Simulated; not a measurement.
AlIr:

```
CELL_PARAMETERS angstrom
2.99455 0.00000 0.00000
0.00000 2.99455 0.00000
0.00000 0.00000 2.99455
ATOMIC_POSITIONS crystal
Ir 0.50000 0.50000 0.50000
Al 0.00000 0.00000 0.00000
```

The cell comes from a database or a generator and needn't be the stable form of this composition.

| Quantity | Value |
| --- | --- |
| Program | unnamed code |
| Task | relaxation of cell and atoms |
| Functional | PBEsol |
| Dispersion | D3(BJ)-ATM |
| Potentials or basis | built-in PAW |
| Cutoff | 420 eV (not typed: the program's choice for these potentials) |
| k mesh | 9 × 9 × 9 |
| Occupations | fermi-dirac, width 0.05 eV |
| Spin | no spin polarisation |

At the start: volume 13.43 Å³/atom.

Problem. Where does the relaxation end?

Solution. It ends after 5 steps and the volume is 13.07 Å³/atom (-2.7 %); space group Pm-3m (No. 221, to 0.05 Å).

The path:
| step | energy change (eV) | largest force (eV/Å) | volume (Å³) |
| --- | --- | --- | --- |
| 1 | 0.0000 | 0.0000 | 26.85 |
| 2 | -0.0119 | 0.0000 | 25.80 |
| 3 | -0.0154 | 0.0000 | 26.16 |
| 4 | -0.0155 | 0.0000 | 26.14 |
| 5 | -0.0152 | 0.0000 | 26.14 |

Final structure:
```yaml
crystal:
  lattice:
    - [2.96776, 0.00000, 0.00000]
    - [0.00000, 2.96776, 0.00000]
    - [0.00000, 0.00000, 2.96776]
  atoms:
    - { symbol: Ir, position: [0.50000, 0.50000, 0.50000] }
    - { symbol: Al, position: [0.00000, 0.00000, 0.00000] }
```

Caveat: the plane-wave basis is chosen anew once the cell has moved, so the energies of steps on either side of that aren't comparable; pairwise dispersion overbinds metals, which lowers pressure and volume; the PAW data sets come from PBE, with cores solved anew for the run's functional, which leaves a small shift of forces and pressure.

Run time: the run behind this (2 atoms in its input) took 3.3 s of wall time on 2 threads of Arm Neoverse V2, with a peak memory of 0.29 GiB. Command: `dft run input.yaml --threads 2 --pin off --max-ram 5632MiB --backend cpu --events-out ev --progress --plain --runs-dir out`. The host was shared with other jobs. The program was a development build.
